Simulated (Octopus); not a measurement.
**CsAu under changes of volume**

One of the cells (38.600 Å³/atom); the others are scaled copies at fixed shape and fractional positions:

```
Au Cs
1.0
     4.25800    0.00000    0.00000
     0.00000    4.25800    0.00000
     0.00000    0.00000    4.25800
Au Cs
1 1
Cartesian
  0.0000 0.0000 0.0000
  2.1290 2.1290 2.1290
```

```yaml
Program: Octopus 16.4
Functional: PBE
Potentials_or_basis: pseudodojo_pbe (PseudoDojo 0.5, PBE)
Grid_spacing: 0.122 Å
k_mesh: 6 × 6 × 6
Occupations: fermi-dirac, width 0.05 eV
Spin: no spin polarisation
```

```tsv
volume (Å³/atom)	energy over the lowest point (meV/atom)	gap on the mesh (eV)
36.284	28.85	0.89
37.056	20.48	0.92
37.828	13.10	0.95
38.600	?	?
39.372	3.53	1.01
40.144	0.81	1.04
40.916	0.00	1.06
```

**Question.** What does the run at 38.600 Å³/atom give?

**Answer.** Energy over the lowest point 7.71 meV/atom; gap on the mesh 0.98 eV.

Worked out: A Birch-Murnaghan fit of order 3 (a polynomial in V^(-2/3)) to the other rows has its minimum at 40.96 Å³/atom, just outside them, with B0 = V·E''(V) = 18.0 GPa (rough, since the energies scatter). It gives 7.55 meV/atom at 38.600 Å³/atom, against the run's 7.71. A straight line through the other rows of the gap, of slope 1.45 eV per unit of ln V, gives 0.98 eV, against the run's 0.98.

Energies are extrapolated to zero smearing.

Caveats: spin-orbit coupling is left out, which moves the levels of the heavy elements.

A mesh can miss the band edges.

Time and hardware: 7 timed runs behind this (PBE equation of state; inputs of 2 atoms) took 5 to 5.4 min of wall time each (median 5.1 min), on one thread of Arm Neoverse V1. Launch command: `OMP_NUM_THREADS=1 octopus > out.log`. The hosts were shared with other jobs.
